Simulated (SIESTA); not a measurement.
## MnO in SIESTA: the effect of starting spin order

Crystal: MnO.

```
Mn O
1.0
     4.44400    0.00000    0.00000
     0.00000    4.44400    0.00000
     0.00000    0.00000    4.44400
Mn O
4 4
Direct
  0.00000 0.00000 0.00000
  0.00000 0.50000 0.50000
  0.50000 0.00000 0.50000
  0.50000 0.50000 0.00000
  0.50000 0.00000 0.00000
  0.00000 0.50000 0.00000
  0.00000 0.00000 0.50000
  0.50000 0.50000 0.50000
```

Alike in all runs:

- Program: SIESTA 5.4.2
- Task: density of states
- Functional: PBE
- Potentials or basis: PseudoDojo 0.4 standard (PBE files)
- Basis: DZP (energy shift 0.003 Ry; two zetas on semicore shells)
- Grid cutoff: 800 Ry
- Energy shift: 0.003 Ry
- k mesh: 6 × 6 × 6
- Occupations: fermi-dirac, width 0.05 eV

```csv
starting spin order,spin,starting moments,energy over the lowest run (meV/atom),pressure (GPa),final net moment (μB),final largest site moment (μB)
nm,"collinear spin, zero start","[0.0, 0.0, 0.0, 0.0, 0.0, 0.0, 0.0, 0.0] μB",?,?,?,?
fm,"collinear spin, ferromagnetic start","[4.0, 4.0, 4.0, 4.0, 0.0, 0.0, 0.0, 0.0] μB",0.0,2.0,19.34,4.66
fm_larger,"collinear spin, fm_larger start","[5.5, 5.5, 5.5, 5.5, 0.0, 0.0, 0.0, 0.0] μB",0.0,2.0,19.34,4.66
```

**Question.** What does the run with starting spin order nm give?

**Answer.** Energy over the lowest run 1213.6 meV/atom; pressure -33.3 GPa; final net moment 0.00 μB; final largest site moment 0.00 μB.

Caveats: short orbitals over semicore shells can move pressures by several GPa; the basis of atomic orbitals isn't converged, which shifts pressures, moduli and gaps; semilocal functionals often make such compounds metallic where correlation or magnetic order opens a gap, which also shifts bond lengths; the pressure on the cell as given is tens of GPa (some runs).

Timing: 3 timed runs behind this (inputs of 8 atoms) took 4.4 to 5 min of wall time each, on one thread of Arm Neoverse V1. The hosts were shared with other jobs, which can slow a run.
